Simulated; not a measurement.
Crystal: LiH.

```
Li H
1.0
     0.00000    2.03675    2.03675
     2.03675    0.00000    2.03675
     2.03675    2.03675    0.00000
Li H
1 1
Direct
  0.00000 0.00000 0.00000
  0.50000 0.50000 0.50000
```

Base run:

| Quantity | Value |
| --- | --- |
| Program | unnamed code |
| Functional | r2SCAN |
| Potentials or basis | all-electron LAPW, scalar-relativistic |
| Cutoff | 176 eV (chosen from the basis error) |
| Basis error allowed | 0.001 eV/atom |
| k mesh | 11 × 11 × 11 |
| Occupations | fermi-dirac, width 0.05 eV |
| Spin | no spin polarisation |

Its results: band gap on the k mesh 3.85 eV, direct; pressure -1.7 GPa.

**Question.** The run is repeated on the same cell with these changes: functional from r2SCAN to LDA. What comes out?

**Answer.** Band gap on the k mesh 2.85 eV, direct; pressure -4.1 GPa.

r2SCAN gives the wider gap, since meta-GGAs in the generalised Kohn-Sham scheme recover part of the derivative discontinuity.

Caveats: the mesh misses the band edges, which the band path finds closer together.

Wall-clock times with 2 atoms in the input: LDA band structure, 2.2 s; r2SCAN band structure, 2.5 s. They ran on one thread of AMD EPYC 7R13 (Zen 3). This isn't a like-for-like benchmark. The hosts were shared with other jobs. The program was a development build.
